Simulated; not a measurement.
## YRhO3: field gradients at two levels of theory

Cell: a computed structure from the Materials Project (it need not be an observed phase), atoms as given.

Space group Pnma (No. 62); a = 5.7587, b = 7.5805, c = 5.2268 Å.

| site | Wyckoff | site symmetry | x | y | z |
| --- | --- | --- | --- | --- | --- |
| Y | 4c | .m. | 0.4163 | 0.2500 | 0.0297 |
| Rh | 4a | -1 | 0.0000 | 0.0000 | 0.0000 |
| O9 | 8d | 1 | 0.1904 | 0.0613 | 0.3234 |
| O17 | 4c | .m. | 0.5515 | 0.2500 | 0.6322 |

One atom of each set is listed.

First run. Level of theory: DFT, PBE, plane waves and PAW, scalar-relativistic, 420 eV cutoff, Γ-centred 4×3×5 k-points, Fermi–Dirac smearing 0.02 eV.

```json
{"site": "Y", "V_zz (10²¹ V/m²)": "-8.31", "η": "0.47"}
{"site": "Rh", "V_zz (10²¹ V/m²)": "-3.63", "η": "0.84"}
{"site": "O9", "V_zz (10²¹ V/m²)": "10.96", "η": "0.35"}
{"site": "O17", "V_zz (10²¹ V/m²)": "9.91", "η": "0.68"}
```

Second run. The same atoms and settings, except that the functional is LDA.

**Question.** Given the first result, estimate the second.

**Answer.** 

| site | V_zz | η | change of V_zz |
| --- | --- | --- | --- |
| Y | -8.45 | 0.48 | -0.14 |
| Rh | -3.72 | 0.85 | -0.09 |
| O9 | 10.85 | 0.35 | -0.11 |
| O17 | 9.85 | 0.70 | -0.06 |

The largest change of V_zz is on Y, from -8.31 to -8.45. In per cent, |V_zz| changes by +2 on Y, +3 on Rh, -1 on O (all sites that start above 0.5).

Without spin–orbit coupling (the program notes it for Rh and Y) the gradients can shift by some per cent, and by up to a factor of two, as the program warns.
For the first run: With these PAW files V_zz is typically within 2 to 3 % of all-electron values, but misses above 10 % occur on Rh.
For the second run: At this cell the LDA pressure is -10 GPa, so with LDA the cell would shrink if it were relaxed.

Timing: two timed runs behind this (inputs of 20 atoms) took 20 s of wall time each, on one thread of Intel Xeon 6975P-C (Granite Rapids). Launch command: `dft run input.yaml --threads 1 --pin off --max-ram 2560MiB --backend cpu --events-out ev --progress --plain --runs-dir out`. The hosts were shared, and the program was a development build.
